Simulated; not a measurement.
Crystal: Sc2Co.

```
Co Sc
1.0
    -3.18850    3.18850    2.80900
     3.18850   -3.18850    2.80900
     3.18850    3.18850   -2.80900
Co Sc
2 4
Direct
  0.75000 0.75000 0.00000
  0.25000 0.25000 0.00000
  0.82560 0.67440 0.50000
  0.32560 0.82560 0.15120
  0.17440 0.32560 0.50000
  0.67440 0.17440 0.84880
```

A run of the program on this cell left the log below. Logs are shortened: lines on timing, memory, paths and dates and some standing lists are left out, and cuts for length are marked.

```text
Warning: RAYON_NUM_THREADS=2 ignored (pool sized by the plan → 2); use --threads N
Engine: dft, aarch64-unknown-linux-gnu
Pseudopotentials: kind: paw
Pseudopotential: Co, paw, valence charge 17, recommended cutoff 420 eV (normal), Co.paw
Pseudopotential: Sc, paw, valence charge 11, recommended cutoff 420 eV (normal), Sc.paw
Functional definition: PBE
  parameter kappa = 0.804
  parameter beta = 0.06672455060314922
  exchange = pbe_x(kappa = kappa, mu = beta*pi^2/3)
  correlation = pbe_c(beta = beta)
Crystal: 6 atoms, lattice volume = 114.231 Å³
Basis set: ecut = 420 eV, 2225 PW (Γ), exchange–correlation on 72×72×72 points (8 copies of the dense FFT grid, shifted against one another)
Bands: 50, of which v1, the nominal top of the filled ones, is band 39 counted from 1 (38 counted from 0)
Symmetry: 16 space group operations
Space group: I4/mcm (ITA 140), of the structure as read, at distance tolerance 4.9e-5 Å
Magnetic group: BNS 140.541 (UNI 1201), of the structure as read, at distance tolerance 4.9e-5 Å
k-points: 30 of 216
Non-local potential: Co, projectors of the file, l = 0: 3, l = 1: 2, l = 2: 3, l = 3: 1
Non-local potential: Sc, projectors of the file, l = 0: 3, l = 1: 2, l = 2: 3, l = 3: 1
[... 38 lines left out ...]
Fermi energy:    11.632794 eV
--- Per-component energies (eV) ---
  E_band       = -1282.083115
  E_kinetic    = 1958.040637
  E_local      = -11143.256031  (includes V_loc(G=0)·N_el)
  E_nonlocal   = 1239.479516
  E_hartree    = 4520.629133
  E_xc         = -735.997526
  E_vxc        = -927.766353  (∫ρ·V_xc dr)
  E_paw        = -6855.854894  (= ΣΔE_a)
  E_vpaw       = -1449.842654  (= ΣTr[D̂ρ^β])
  E_aug_tail   = 0.000152  (compensation charges beyond the density's cutoff)
  E_ewald      = -7780.049737
  E_smearing   = -0.059659  (= −TS)
  E_closure    = 0.000000  (closes the sum)
  Σ components = -18797.068409   (vs F -18797.068409, Δ=0.00e0)
--- Forces (eV/Å), atoms counted from 1 ---
  atom   1  Co     0.00000000     0.00000000     0.00000000
  atom   2  Co     0.00000000     0.00000000     0.00000000
  atom   3  Sc     0.14559077    -0.14559077     0.00000000
  atom   4  Sc    -0.14559077    -0.14559077     0.00000000
  atom   5  Sc    -0.14559077     0.14559077     0.00000000
  atom   6  Sc     0.14559077     0.14559077     0.00000000
  max |Σ_I F_I| component: 2.78e-17 eV/Å
--- Stress (GPa, compression-positive) ---
       -2.421281      -0.000000       0.000000
       -0.000000      -2.421281       0.000000
        0.000000       0.000000      -1.542626
  P = ⅓ Tr σ = -2.1284 GPa (-21.284 kbar)
--- Band table (eV; the first three rows and the last of 60) ---
  k-point 0 ↑: bands = ["-82.7898", "-82.7863", "-46.1067", "-46.1067", "-46.1024", "-46.1024", "-46.0705", "-46.0243", "-37.7808", "-37.7370", "-37.7089", "-37.7089", "-16.5897", "-16.4986", "-16.4986", "-16.4674", "-16.4290", "-16.4290", "-16.3426", "-16.2960", "-16.2491", "-16.2491", "-16.2324", "-16.2167", "5.5192", "9.0675", "9.1154", "9.4086", "9.4086", "9.7375", "9.8373", "10.2653", "10.2799", "10.8429", "10.8429", "11.0991", "11.5403", "11.5403", "11.7442", "12.1988", "12.1988", "12.3628", "12.3975", "12.4344", "12.4344", "12.5396", "13.2706", "13.4655", "13.6997", "14.3304"]
  k-point 1 ↑: bands = ["-82.7898", "-82.7863", "-46.1068", "-46.1067", "-46.1024", "-46.1024", "-46.0706", "-46.0243", "-37.7766", "-37.7381", "-37.7118", "-37.7089", "-16.5756", "-16.5056", "-16.4998", "-16.4995", "-16.4236", "-16.3875", "-16.3300", "-16.2874", "-16.2752", "-16.2645", "-16.2340", "-16.2195", "5.7545", "8.9769", "9.1601", "9.4457", "9.5050", "9.6438", "9.9117", "10.0598", "10.2610", "10.8034", "10.8728", "10.9306", "11.5143", "11.5566", "11.7335", "11.8989", "12.0940", "12.2846", "12.3519", "12.4343", "12.4758", "12.6388", "13.3162", "13.6759", "13.9143", "14.1488"]
  k-point 2 ↑: bands = ["-82.7898", "-82.7863", "-46.1070", "-46.1067", "-46.1024", "-46.1024", "-46.0706", "-46.0243", "-37.7663", "-37.7409", "-37.7189", "-37.7088", "-16.5374", "-16.5224", "-16.5182", "-16.5014", "-16.4065", "-16.3658", "-16.3184", "-16.3038", "-16.2941", "-16.2691", "-16.2396", "-16.2338", "6.4049", "8.6328", "9.2578", "9.3059", "9.4411", "9.7173", "9.7953", "10.1168", "10.2309", "10.3995", "10.9062", "11.0370", "11.2833", "11.3074", "11.5384", "11.9404", "12.1604", "12.2016", "12.3963", "12.4193", "12.4643", "12.5303", "13.4860", "13.8573", "14.0977", "14.1545"]
  k-point 29 ↓: bands = ["-82.7899", "-82.7863", "-46.1070", "-46.1070", "-46.1023", "-46.1023", "-46.0708", "-46.0243", "-37.7422", "-37.7422", "-37.7335", "-37.7152", "-16.5934", "-16.5872", "-16.4493", "-16.4283", "-16.4196", "-16.4196", "-16.3986", "-16.2577", "-16.2577", "-16.2480", "-16.2480", "-16.2171", "8.1780", "9.0767", "9.1146", "9.1146", "9.3741", "9.6300", "9.8748", "9.8748", "10.0534", "10.1714", "10.3071", "10.4022", "10.9042", "10.9042", "11.5425", "11.7655", "11.7655", "11.9437", "12.2935", "12.7831", "13.4065", "13.4065", "13.4745", "13.5637", "13.8695", "14.0321"]
```

Question: Write the input and the command behind it.

Answer: Single point with PBE, collinear spin, ferromagnetic start. The files as run (others can give the same):

input.yaml
```yaml
crystal:
  lattice:
    - [-3.1885, 3.1885, 2.809]
    - [3.1885, -3.1885, 2.809]
    - [3.1885, 3.1885, -2.809]
  atoms:
    - { symbol: Co, position: [0.75, 0.75, 0.0], spin: 2.0 }
    - { symbol: Co, position: [0.25, 0.25, 0.0], spin: 2.0 }
    - { symbol: Sc, position: [0.8256, 0.6744, 0.5] }
    - { symbol: Sc, position: [0.3256, 0.8256, 0.1512] }
    - { symbol: Sc, position: [0.1744, 0.3256, 0.5] }
    - { symbol: Sc, position: [0.6744, 0.1744, 0.8488] }
hamiltonian:
  xc: pbe
  pseudopotentials: { kind: paw }
magnetization:
  spin_polarized: true
kpoints:
  mp_grid: { grid: [6, 6, 6] }
scf:
  occupations: { method: fermi_dirac, width: 0.05 }
output:
  forces: true
  stress: true
  eigenvalues: true
```

Potentials or basis: built-in PAW.
Run with:
```sh
$ dft run input.yaml --threads 2 --pin off --max-ram 5120MiB --backend cpu --events-out ev --progress --plain --runs-dir out
```

Caveat: the starting moments collapsed, and a magnetic state may lie lower; the starting moments weren't kept.

Run time: the PBE single point behind this (6 atoms in its input) took 33 s of wall time on 2 threads of Arm Neoverse N1, with a peak memory of 0.58 GiB. The host was shared, so the time is rough. The program was a development build.
